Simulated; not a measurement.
# Debugging a calculation of AlNi

Intended: AlNi, r2SCAN, plane waves and PAW. The input:

```yaml
crystal:
  lattice:
    - [1.938694, -1.95319015, 0.0]
    - [1.938694, 1.95319015, 0.0]
    - [0.0, 0.0, 3.0994300413]
  atoms:
    - { symbol: Al, position: [0.0, 0.0, 0.0] }
    - { symbol: Ni, position: [0.5, 0.5, 0.5] }
basis:
  ecutwfc: 130
kpoints:
  mp_grid: { grid: [16, 16, 14] }
hamiltonian:
  xc: r2scan
scf:
  occupations: { method: gaussian, width: 0.1 }
  max_iter: 56
output:
  forces: true
  stress: true
  eigenvalues: true
```

Command:

```bash
dft run input.yaml --threads 1 --pin off --max-ram 2560MiB --backend cpu --events-out ev --progress --plain --runs-dir out
```

From the log (HF is the Harris–Foulkes energy, dr2 the density residual in eV):

```text
Basis set: ecut = 130 eV, 81 PW (Γ), exchange–correlation on 48×48×48 points (64 copies of the dense FFT grid, shifted against one another)
Bands: 15, of which v1, the nominal top of the filled ones, is band 11 counted from 1 (10 counted from 0)
Symmetry: 8 space group operations
Space group: Cmmm (ITA 65), of the structure as read, at distance tolerance 2.9e-5 Å
k-points: 584 of 3584
PAW frozen core: Al, regenerated for the run's functional (the file was generated under x = pbe(κ = 0.804, μ = 0.2195), c = pbe(β = 0.0667))
PAW frozen core: Ni, regenerated for the run's functional (the file was generated under x = pbe(κ = 0.804, μ = 0.2195), c = pbe(β = 0.0667))
Initial density: superposition of atomic densities, corrected by the library's trained network
SCF iter   1: HF=-6276.407024 eV  Δρ=1.41e0  dr2=2.78e2  dr2_τ=1.99e0
SCF iter   2: HF=-6229.799998 eV  Δρ=8.71e-1  dr2=7.83e1  dr2_τ=2.31e0
SCF iter   3: HF=-6202.561200 eV  Δρ=3.52e-1  dr2=2.00e1  dr2_τ=3.16e-1
SCF iter   4: HF=-6196.999441 eV  Δρ=1.50e-1  dr2=4.72e0  dr2_τ=8.74e-2
   ...
SCF iter   9: HF=-6195.644123 eV  Δρ=3.18e-4  dr2=1.97e-5  dr2_τ=2.52e-7
SCF iter  10: HF=-6195.644119 eV  Δρ=2.34e-5  dr2=1.39e-7  dr2_τ=2.61e-9
SCF iter  11: F=-6195.644119 eV  HF=-6195.644119 eV  Δρ=6.58e-6  dr2=9.20e-9  dr2_τ=1.07e-10
SCF 1 converged in 11 iterations: F = -6195.644119 eV  dr2 = 9.20e-9
SCF converged after 11 iterations
Free energy (F): -6195.644119 eV
E sigma→0 (E₀):  -6195.642556 eV
Entropy (-TS):   -0.003126 eV (-1.563 meV/atom)
Fermi energy:    15.493064 eV
--- Forces (eV/Å), atoms counted from 1 ---
  atom   1  Al    -0.00000000     0.00000000     0.00000000
  atom   2  Ni     0.00000000    -0.00000000     0.00000000
--- Stress (GPa, compression-positive) ---
     -118.980642       0.000000      -0.000000
        0.000000    -136.818201       0.000000
       -0.000000       0.000000      58.987679
  P = ⅓ Tr σ = -65.6037 GPa (-656.037 kbar)
```

Problem. Which fault does the input hold?
A. Two atoms' positions swapped
B. An atom left out of the cell, with fixed occupations
C. One k-point for a metal
D. A cutoff far under the potentials' need
E. A relaxation cut at too few steps

Solution. D. The plane waves can't represent the pseudo-wavefunctions. The cure is the recommended cutoff.

The change to the input (which also takes the iteration limit of the reference run):

```diff
 basis:
-  ecutwfc: 130
+  ecutwfc: 500
 scf:
-  max_iter: 56
```

The mended run converges, with a pressure of 0.56 GPa, no gap. The faulty run's energy lay 95.68 eV per atom higher.

The mended run took 70 s on 1 thread of Intel(R) Xeon(R) Processor @ 2.50GHz (Skylake/Cascade Lake) (shared host), peak memory 0.57 GiB.